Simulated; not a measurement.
# What spin–orbit coupling does to the bands of LiAg

```
Li Ag
1.0
     3.12274    0.00000    0.00000
     0.00000    3.12274    0.00000
     0.00000    0.00000    3.12274
Li Ag
1 1
Cartesian
  1.5614 1.5614 1.5614
  0.0000 0.0000 0.0000
```

Atoms are numbered in the order listed.

The conventional cell has a = 3.123 Å, b = 3.123 Å, c = 3.123 Å, α = 90.00°, β = 90.00°, γ = 90.00°. Li (atom 1) is surrounded by 8 Ag at 2.70 Å. Around Ag (atom 2) lie 8 Li at 2.70 Å.

Structure from Materials Project entry mp-2426 (possibly hypothetical), not relaxed further.

Methods: DFT, LDA, all-electron LAPW, scalar-relativistic; DFT, LDA, all-electron LAPW, Dirac equation with spin-orbit coupling.

Sampling and basis: a Γ-centred 12×12×12 k mesh, Fermi–Dirac smearing of 0.05 eV, basis error target 1 meV/atom, no spin polarisation.

Levels between -8 and 5 eV, each run counted from its own valence-band top where it has a gap, else its Fermi level. Scalar levels are listed once for both spins; with the coupling every spinor state is counted. Levels near the edges of the range can cross them.

Problem. At Γ (0.000, 0.000, 0.000) the scalar-relativistic levels are -6.30, -5.47 (×2), -3.95 (×3). What are they with spin–orbit coupling?

Solution. -6.30 (×2), -5.52 (×4), -4.02 (×4), -3.70 (×2).

Problem. At M (0.500, 0.500, 0.000) the scalar-relativistic levels are -5.49, -5.08, -4.38 (×2), -3.45, 0.02 (×2), 2.45. What are they with spin–orbit coupling?

Solution. -5.53 (×2), -5.18 (×2), -4.40 (×2), -4.28 (×2), -3.40 (×2), -0.09 (×2), 0.13 (×2), 2.45 (×2).

Problem. At X (0.000, 0.500, 0.000) the scalar-relativistic levels are -5.60, -5.28, -4.52 (×2), -3.89, -1.66, -1.38. What are they with spin–orbit coupling?

Solution. -5.64 (×2), -5.35 (×2), -4.61 (×2), -4.41 (×2), -3.82 (×2), -1.65 (×2), -1.38 (×2).

Of two timed runs behind this (inputs of 2 atoms), the shorter needed 14 s of wall time and the longer 45 s, on one thread (processor not recorded). Launch command of the longer: `dft run input.yaml --threads 1 --pin off --max-ram 2048MiB --backend cpu --events-out ev --progress --plain --runs-dir out`. The program was a development build.
